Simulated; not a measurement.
The system is Al2O3.

```
CELL_PARAMETERS angstrom
4.83556 -2.75217 0.00000
4.83556 2.75217 0.00000
0.00000 0.00000 4.92453
ATOMIC_POSITIONS crystal
Al 0.00767 0.32864 0.93177
Al 0.67136 0.99233 0.93177
Al 0.32864 0.00767 0.43177
Al 0.99233 0.67136 0.43177
O 0.21910 0.78090 0.48915
O 0.10106 0.34116 0.58752
O 0.65884 0.89894 0.58752
O 0.34116 0.10106 0.08752
O 0.89894 0.65884 0.08752
O 0.78090 0.21910 0.98915
```

Measurements of this composition are mostly on another form, of space group No. 167.

| Item | Value |
| --- | --- |
| Program | unnamed code |
| Task | relaxation of cell and atoms |
| Functional | PBE |
| Potentials or basis | built-in PAW |
| Cutoff | 420 eV (not typed: the program's choice for these potentials) |
| k mesh | 6 × 6 × 6 |
| Occupations | fermi-dirac, width 0.05 eV |
| Spin | no spin polarisation |

At the start: volume 13.11 Å³/atom.

Task: How do energy, volume and symmetry change on relaxing?

Result: It ends after 8 steps and the volume is 13.56 Å³/atom (+3.4 %); space group Cmc2_1 (No. 36, to 0.05 Å).

Step by step:
| step | energy change (eV) | largest force (eV/Å) | volume (Å³) |
| --- | --- | --- | --- |
| 1 | 0.0000 | 0.1718 | 131.07 |
| 2 | -0.0331 | 0.0861 | 132.97 |
| 3 | -0.0424 | 0.0188 | 135.16 |
| 4 | -0.0422 | 0.0068 | 135.23 |
| 5 | -0.0590 | 0.0069 | 135.23 |
| 6 | -0.0579 | 0.0153 | 135.63 |
| 7 | -0.0581 | 0.0047 | 135.59 |
| 8 | -0.0594 | 0.0047 | 135.59 |

Final structure:
```yaml
crystal:
  lattice:
    - [4.87340, -2.78856, 0.00000]
    - [4.87340, 2.78856, 0.00000]
    - [0.00000, 0.00000, 4.98881]
  atoms:
    - { symbol: Al, position: [0.00871, 0.32800, 0.93186] }
    - { symbol: Al, position: [0.67200, 0.99129, 0.93186] }
    - { symbol: Al, position: [0.32800, 0.00871, 0.43186] }
    - { symbol: Al, position: [0.99129, 0.67200, 0.43186] }
    - { symbol: O, position: [0.21653, 0.78347, 0.48633] }
    - { symbol: O, position: [0.10300, 0.34161, 0.58884] }
    - { symbol: O, position: [0.65839, 0.89700, 0.58884] }
    - { symbol: O, position: [0.34161, 0.10300, 0.08884] }
    - { symbol: O, position: [0.89700, 0.65839, 0.08884] }
    - { symbol: O, position: [0.78347, 0.21653, 0.98633] }
```

Caveat: the plane-wave basis is chosen anew once the cell has moved, so the energies of steps on either side of that aren't comparable; the pressure holds a Pulay correction of +0.5 GPa for the finite cutoff.

Run time: the PBE cell relaxation behind this (10 atoms in its input) needed 44 s of wall time on 4 threads of Arm Neoverse V2, with a peak memory of 0.52 GiB. Command: `dft run input.yaml --threads 4 --pin off --max-ram 11264MiB --backend cpu --events-out ev --progress --plain --runs-dir out`. The host was shared, and the program was a development build.
